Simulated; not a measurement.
What does the program print for the nuclei with this input?

The cell is a computed structure from the Materials Project (it need not be an observed phase).

```yaml
crystal:
  lattice:
    - [0.0, 5.139749, 5.139749]
    - [5.139749, 0.0, 5.139749]
    - [5.139749, 5.139749, 0.0]
  atoms:
    - { symbol: Li, position: [0.976887, 0.523113, 0.976887] }
    - { symbol: Li, position: [0.523113, 0.976887, 0.523113] }
    - { symbol: Li, position: [0.976887, 0.976887, 0.523113] }
    - { symbol: Li, position: [0.523113, 0.523113, 0.976887] }
    - { symbol: Li, position: [0.976887, 0.523113, 0.523113] }
    - { symbol: Li, position: [0.523113, 0.976887, 0.976887] }
    - { symbol: P, position: [0.5, 0.5, 0.5] }
    - { symbol: S, position: [0.3844776667, 0.3844776667, 0.846567] }
    - { symbol: S, position: [0.3844776667, 0.3844776667, 0.3844776667] }
    - { symbol: S, position: [0.846567, 0.3844776667, 0.3844776667] }
    - { symbol: S, position: [0.3844776667, 0.846567, 0.3844776667] }
    - { symbol: S, position: [0.75, 0.75, 0.75] }
    - { symbol: Cl, position: [0.0, 0.0, 0.0] }
kpoints:
  mp_grid: { grid: [5, 5, 5] }
scf:
  occupations: { method: fermi_dirac, width: 0.02 }
hamiltonian:
  xc: r2scan
  pseudopotentials: { kind: paw }
output:
  forces: true
  stress: true
  populations: true
  efg:
    quadrupole_moments_barn: { Li: -0.0401, S: -0.0694, Cl: -0.08112 }
    contact_densities: true
  write_density: true
  write_potential: true
  elf: true
  volumetric_format: npy
```

```sh
dft run input.yaml --threads 1 --pin off --max-ram 2560MiB --backend cpu --events-out ev --progress --plain --runs-dir out
```

Of the output, the block on the nuclei alone is shown; the set-up, the SCF iterations, energies, forces and stress are cut. One atom of each set with nearly equal values is shown.

```
--- PAW observables at the nuclei: V_zz in 10²¹ V/m², potentials from the cell's mean, atoms counted from 1 ---
  atom   1  Li V_zz =    +0.189085   η = 0.4550   by run symmetry: allowed   C_q = -0.1833 MHz
            electrostatic potential = -164.760151 V   contact ρ = 94.079352 e/Å³
  atom   7  P  V_zz =    -0.000000   η = 0.0000   by run symmetry: forbidden
            electrostatic potential = -1484.244307 V   contact ρ = 15990.741752 e/Å³
  atom   8  S  V_zz =   +20.479751   η = 0.0000   by run symmetry: allowed   C_q = -34.3668 MHz
            electrostatic potential = -1627.583042 V   contact ρ = 19736.653372 e/Å³
  atom  12  S  V_zz =    +0.000000   η = 0.0000   by run symmetry: forbidden   C_q = -0.0000 MHz
            electrostatic potential = -1629.005521 V   contact ρ = 19732.471838 e/Å³
  atom  13  Cl V_zz =    +0.000000   η = 0.0000   by run symmetry: forbidden   C_q = -0.0000 MHz
            electrostatic potential = -1772.766413 V   contact ρ = 24060.822839 e/Å³
```

Hardware: 1 thread of Arm Neoverse V1 (aarch64; 8 cores open to the job, memory cap 2.5 GiB, no GPU), a shared host with a load of 0.4 a core. Wall time 39 s, CPU time 39 s, peak memory 1.1 GiB.

With these PAW files V_zz is typically within 2 to 3 % of all-electron values, but misses above 10 % occur on Li.
